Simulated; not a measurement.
Vibrational response of YOF

The calculation used an electronic-structure code, DFT PBE, scalar-relativistic, plane waves, PAW. Plane waves to 420 eV; Γ-centred k mesh 6×6×6; fixed occupations. No spin polarisation. Phonons by linear response, acoustic sum rule imposed.

The cell, relaxed at this level:
```xyz
6
Lattice="1.9098 1.1026 6.3698 -1.9098 1.1026 6.3698 0.0000 -2.2052 6.3698" Properties=species:S:1:pos:R:3 pbc="T T T"
Y     0.0000    0.0000    4.6019
Y     0.0000    0.0000   14.5075
O     0.0000    0.0000    2.3277
O     0.0000    0.0000   16.7817
F     0.0000    0.0000    7.0720
F     0.0000    0.0000   12.0374
```

Optical modes at Γ (transverse, no macroscopic field); i marks an imaginary frequency:
| frequency (meV) | degeneracy | IR intensity of the level ((D/Å)²/amu) |
| --- | --- | --- |
| 16.1 | 2 | 0.00 |
| 26.3 | 2 | 27.95 |
| 26.8 | 1 | 17.53 |
| 26.9 | 1 | 0.00 |
| 35.7 | 2 | 0.00 |
| 42.5 | 1 | 0.00 |
| 48.6 | 2 | 29.14 |
| 54.8 | 2 | 0.00 |
| 56.8 | 1 | 0.00 |
| 58.3 | 1 | 5.42 |

All 15 optical modes at Γ are real: no displacement of atoms at fixed cell lowers the energy to second order. Strains and modes at other wave vectors aren't tested by this run.

- Electronic dielectric constant ε∞ (principal values): 3.24, 3.50, 3.50
- Static dielectric constant ε0 (principal values): 13.8, 14.2, 14.2
- Refractive index √ε∞, mean: 1.85
- Kohn–Sham gap on the mesh: 4.98 eV
- Cost: 62 s on 2 threads of AMD EPYC 9R45 96-Core Processor (Zen 5), with other jobs on the host, peak memory 1.1 GiB

Born effective charges (e):
```
      atom Z*xx Z*yy Z*zz mean
Y (atom 1)   3.76   3.76   3.51   3.68
O (atom 3)  -2.41  -2.41  -1.85  -2.22
F (atom 5)  -1.35  -1.35  -1.66  -1.45
```